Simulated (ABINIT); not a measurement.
# ZrSe2 (P-3m1) in ABINIT: notebook, part 3 of 3

ABINIT 10.8.3 (patched build). Earlier steps stand in the parts before.

## Step 7: Band structure, PBE

The input, run.abi:

```
ndtset 2

pp_dirpath "./"
pseudos "Zr.GGA_PBE-JTH.xml, Se.GGA_PBE-JTH.xml"

acell 3.798 3.798 6.192 Angstrom
rprim
     1.0000000000     0.0000000000     0.0000000000
    -0.5000000000     0.8660254038     0.0000000000
     0.0000000000     0.0000000000     1.0000000000
ntypat 2
znucl 40 34
natom 3
typat 1 2 2
xred
     0.0000000000     0.0000000000     0.0000000000
     0.6666666667     0.3333333333     0.7500000000
     0.3333333333     0.6666666667     0.2500000000

ecut 17.0
pawecutdg 34.0
pawxcdev 0

ixc 11

occopt 3
tsmear 0.05 eV

nstep 100

iomode 3
prtwf 0
prteig 0
prtebands 0
enunit 1
prtden1 1

kptopt1 1
ngkpt1 6 6 4
nshiftk1 1
shiftk1 0.0 0.0 0.0
nband1 16
tolvrs1 1.0e-9

iscf2 -2
getden2 1
nband2 22
nbdbuf2 4
tolwfr2 1.0e-11
kptopt2 -7
ndivsm2 5
prteig2 1
prtvol2 -3
kptbounds2
     0.0000000000     0.0000000000     0.0000000000
     0.5000000000     0.0000000000     0.0000000000
     0.3333333333     0.3333333333     0.0000000000
     0.0000000000     0.0000000000     0.0000000000
     0.0000000000     0.0000000000     0.5000000000
     0.5000000000     0.0000000000     0.5000000000
     0.3333333333     0.3333333333     0.5000000000
     0.0000000000     0.0000000000     0.5000000000
```

Potentials or basis: JTH PAW PBE v2.0.

The run is started by

```console
abinit run.abi > log 2>&1
```

run.abo:

```text
.Version 10.8.3 of ABINIT
 DATASET    1 : space group P-3 m 1 (#164); Bravais hP (primitive hexag.)
================================================================================
 Values of the parameters that define the memory need for DATASET  1.
     intxc =       0    ionmov =       0      iscf =      17    lmnmax =      18
     lnmax =       6     mgfft =      45  mpssoang =       3    mqgrid =    3072
     natom =       3  nloc_mem =       2    nspden =       1   nspinor =       1
    nsppol =       1      nsym =      12    n1xccc =       1    ntypat =       2
    occopt =       3   xclevel =       2
       mpw =        1762          nfft =       40500          nkpt =          24
 PAW method is used; the additional fine FFT grid is defined by:
   mgfftf=        64    nfftf =    102400
================================================================================
================================================================================

 DATASET    2 : space group P-3 m 1 (#164); Bravais hP (primitive hexag.)
================================================================================
 Values of the parameters that define the memory need for DATASET  2.
     intxc =       0    ionmov =       0      iscf =      -2    lmnmax =      18
     lnmax =       6     mgfft =      45  mpssoang =       3    mqgrid =    3072
     natom =       3  nloc_mem =       2    nspden =       1   nspinor =       1
    nsppol =       1      nsym =      12    n1xccc =       1    ntypat =       2
    occopt =       3   xclevel =       2
       mpw =        1776          nfft =       40500          nkpt =          56
 PAW method is used; the additional fine FFT grid is defined by:
[... 1029 lines left out ...]
 -46.37491  -24.41948  -24.32890  -24.31395   -9.72234   -9.18966   -0.34481   -0.04933
   0.48795    1.60371    2.16610    2.51603    4.38134    4.41040    5.44004    7.17151
   7.68241    9.40839   10.18153   11.84786   11.86426   12.83768
 kpt#  55, nband= 22, wtk=  1.00000, kpt=  0.0303  0.0303  0.5000 (reduced coord)
 -46.37583  -24.42278  -24.31459  -24.31067   -9.79266   -9.19766   -0.42064    0.25512
   0.45467    1.27048    2.66264    2.79270    4.22830    4.25077    5.18389    7.59285
   7.81084    8.89749    9.96293   11.85657   12.13809   12.40128
 kpt#  56, nband= 22, wtk=  1.00000, kpt=  0.0000  0.0000  0.5000 (reduced coord)
 -46.37615  -24.42391  -24.30958  -24.30958   -9.81679   -9.20036   -0.44781    0.44111
   0.44111    1.07214    2.90610    2.90610    4.14815    4.14815    5.08215    7.85351
   7.85351    8.62257    9.88584   11.81964   12.26890   12.26890

== END DATASET(S) ==============================================================
================================================================================

 -outvars: echo values of variables after computation  --------
            acell      7.1771798262E+00  7.1771798262E+00  1.1701184172E+01 Bohr
           etotal1    -6.6815503409E+01
            fcart1    -1.0004468936E-28 -5.7760828330E-29 -0.0000000000E+00
                      -2.5011172339E-28 -4.9096704081E-28 -5.2070098884E-03
                       3.5015641275E-28  5.4872786914E-28  5.2070098884E-03
            rprim      1.0000000000E+00  0.0000000000E+00  0.0000000000E+00
                      -5.0000000000E-01  8.6602540380E-01  0.0000000000E+00
                       0.0000000000E+00  0.0000000000E+00  1.0000000000E+00
           strten1    -5.0189985837E-05 -5.0189986083E-05 -1.0212781997E-04
                       0.0000000000E+00  0.0000000000E+00  0.0000000000E+00
           xangst      0.0000000000E+00  0.0000000000E+00  0.0000000000E+00
                       1.8990000000E+00  1.0963881612E+00  4.6440000000E+00
                       3.8049734892E-17  2.1927763224E+00  1.5480000000E+00
             xred      0.0000000000E+00  0.0000000000E+00  0.0000000000E+00
                       6.6666666667E-01  3.3333333333E-01  7.5000000000E-01
                       3.3333333333E-01  6.6666666667E-01  2.5000000000E-01
 Calculation completed.
```

What came out:

```
Free energy                                           : -1818.1425 eV
Pressure                                              : 2.0 GPa
Largest force                                         : 0.268 eV/Å
Band gap on the k mesh                                : 0.37 eV, indirect (least direct gap 1.05 eV)
Band gap along the path                               : 0.37 eV, indirect (least direct gap 1.05 eV)
Valence electrons inside the program's atomic spheres : Zr 8.93; Se 4.01
```

Forces on the atoms (eV/Å):
```
Zr   0.000  0.000  0.000
Se   0.000  0.000 -0.268
Se   0.000  0.000  0.268
```

Stress tensor (GPa, compression positive):
```
1.48 0.00 0.00
0.00 1.48 0.00
0.00 0.00 3.00
```

Levels at the corners of the path, in eV from the valence-band top:
```
point  band 8  band 9  band 10  band 11  band 12  band 13  band 14  band 15  band 16  band 17
    Γ   -2.73   -2.73    -0.06    -0.06    -0.01     1.05     1.05     1.58     4.33     4.33
    M   -2.94   -2.68    -2.51    -2.14    -1.36     0.56     2.52     2.86     4.85     5.06
    K   -3.55   -3.55    -2.32    -2.32    -1.75     1.69     2.60     2.60     4.07     4.07
    Γ   -2.73   -2.73    -0.06    -0.06    -0.01     1.05     1.05     1.58     4.33     4.33
    A   -2.69   -2.69    -2.06    -0.22    -0.22     1.02     1.02     1.95     4.73     4.73
    L   -3.59   -2.68    -2.53    -1.06    -0.99     0.37     2.52     2.84     4.48     5.00
    H   -3.72   -3.36    -2.36    -2.01    -2.01     1.76     2.21     2.21     4.87     4.87
    A   -2.69   -2.69    -2.06    -0.22    -0.22     1.02     1.02     1.95     4.73     4.73
```

Caveat: this functional lacks dispersion, which binds the layers, so the pressure and a relaxed spacing across them are unreliable.

## Step 8: Summary

| potentials or basis | cutoff (eV) | fine-grid cutoff | gap on the mesh (eV) | pressure (GPa) | largest force (eV/Å) |
| --- | --- | --- | --- | --- | --- |
| PseudoDojo NC SR PBE v0.4.1 standard | 1170 | - | 0.36 | 2.0 | 0.28 |
| PseudoDojo NC SR PBE v0.5 standard | 1170 | - | 0.36 | 2.0 | 0.28 |
| SG15 NC PBE v1.2 | 707 | - | 0.36 | 2.1 | 0.29 |
| unnamed-code NC PBE | 1170 | - | 0.37 | 2.0 | 0.27 |
| SPMS NC PBE v1.0 | 925 | - | 0.35 | 2.2 | 0.30 |
| JTH PAW PBE v2.0 | 463 | 925.187 eV | 0.37 | 2.0 | 0.27 |

Alike in all rows: task band structure; level PBE; no spin polarisation; cell as given; k mesh 6 × 6 × 4; smearing fermi-dirac 0.05 eV.

Caveats: this functional lacks dispersion, which binds the layers, so the pressure and a relaxed spacing across them are unreliable.

Total energies depend on the potentials used, so only differences within one code and one set of settings carry meaning.

## Step 9: Comparison with measurements

Step 2. Measured gap of ZrSe2: 1.2 eV (indirect; quoted in “Stress-Tuned Optical Transitions in Layered 1T-MX2 (M= Hf, Zr, Sn; X= S, Se) Crystals”, 2022, arxiv:2210.12074). This calculation gives 0.36 eV (-0.84 eV). Spin-orbit coupling on Se, Zr is left out. The value is that of PBE, without temperature or zero-point motion. Semilocal functionals fall short of measured gaps as a rule.

Step 3. Measured gap of ZrSe2: 1.2 eV (indirect; quoted in “Stress-Tuned Optical Transitions in Layered 1T-MX2 (M= Hf, Zr, Sn; X= S, Se) Crystals”, 2022, arxiv:2210.12074). This calculation gives 0.36 eV (-0.84 eV). Spin-orbit coupling on Se, Zr is left out. The value is that of PBE, without temperature or zero-point motion. Semilocal functionals fall short of measured gaps as a rule.

Step 4. Against the measured gap of ZrSe2, 1.2 eV (indirect; quoted in “Stress-Tuned Optical Transitions in Layered 1T-MX2 (M= Hf, Zr, Sn; X= S, Se) Crystals”, 2022, arxiv:2210.12074), the calculated 0.35 eV is off by -0.85 eV. Spin-orbit coupling on Se, Zr is left out. The value is that of PBE, without temperature or zero-point motion. Semilocal functionals fall short of measured gaps as a rule.

Step 5. Against the measured gap of ZrSe2, 1.2 eV (indirect; quoted in “Stress-Tuned Optical Transitions in Layered 1T-MX2 (M= Hf, Zr, Sn; X= S, Se) Crystals”, 2022, arxiv:2210.12074), the calculated 0.36 eV is off by -0.84 eV. Spin-orbit coupling on Se, Zr is left out. The value is that of PBE, without temperature or zero-point motion. Semilocal functionals fall short of measured gaps as a rule.

Step 6. A measured gap of ZrSe2 is 1.2 eV (indirect; quoted in “Stress-Tuned Optical Transitions in Layered 1T-MX2 (M= Hf, Zr, Sn; X= S, Se) Crystals”, 2022, arxiv:2210.12074); the calculated 0.35 eV misses it by -0.85 eV. Spin-orbit coupling on Se, Zr is left out. The value is that of PBE, without temperature or zero-point motion. Semilocal functionals fall short of measured gaps as a rule.

Step 7. Measured gap of ZrSe2: 1.2 eV (indirect; quoted in “Stress-Tuned Optical Transitions in Layered 1T-MX2 (M= Hf, Zr, Sn; X= S, Se) Crystals”, 2022, arxiv:2210.12074). This calculation gives 0.37 eV (-0.83 eV). Spin-orbit coupling on Se, Zr is left out. The value is that of PBE, without temperature or zero-point motion. Semilocal functionals fall short of measured gaps as a rule.
